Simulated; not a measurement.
The system is CoS.

```
Co S
1.0
     3.62338    0.00000    0.00000
     0.00000    3.62338    0.00000
     0.00000    0.00000    5.01289
Co S
2 2
Cartesian
  1.8117 1.8117 0.0000
  0.0000 0.0000 0.0000
  0.0000 1.8117 1.1776
  1.8117 0.0000 3.8353
```

Measurements of this composition are mostly on another form, of space group No. 194.

Base run:

| Quantity | Value |
| --- | --- |
| Program | unnamed code |
| Functional | PBE |
| Potentials or basis | built-in PAW |
| Cutoff | 420 eV (not typed: the program's choice for these potentials) |
| k mesh | 6 × 6 × 5 |
| Occupations | fermi-dirac, width 0.05 eV |
| Spin | collinear spin, ferromagnetic start |
| Starting moments | [1.0, 1.0, 0.0, 0.0] μB |
| Fixed moment | 2 μB |

Its results: pressure 5.1 GPa; site moments Co +0.84; S +0.07 μB; largest force 0.582 eV/Å.

**Question.** After a change of settings the same cell gave: pressure 23.1 GPa; site moments Co +2.21; S +0.38 μB; largest force 3.093 eV/Å. Which change was it?
A. fixed moment from 2 μB to 8 μB; moments at the start from [1.0, 1.0, 0.0, 0.0] to [4.0, 4.0, 0.0, 0.0]
B. fixed moment from 2 μB to 6 μB; moments at the start from [1.0, 1.0, 0.0, 0.0] to [3.0, 3.0, 0.0, 0.0]
C. fixed moment from 2 μB to 1 μB; moments at the start from [1.0, 1.0, 0.0, 0.0] to [0.5, 0.5, 0.0, 0.0]
D. fixed moment from 2 μB to 4 μB; moments at the start from [1.0, 1.0, 0.0, 0.0] to [2.0, 2.0, 0.0, 0.0]

**Answer.** B.

Caveats: the total moment is fixed, so each spin has its own Fermi level; the thresholds are loose for stress; forces of over 1 eV/Å show positions far from the minimum, so gaps and moduli don't describe the material at rest (some runs).

Time and hardware: 7 timed runs behind this (PBE single point; inputs of 4 atoms) took 4.7 to 8.8 s of wall time each (median 6.2 s), on 2 threads of Intel Xeon Platinum 8259CL (Skylake/Cascade Lake). Launch command: `dft run input.yaml --threads 2 --pin off --max-ram 5632MiB --backend cpu --events-out ev --progress --plain --runs-dir out`. The hosts were shared, so the times are rough. The program was a development build.
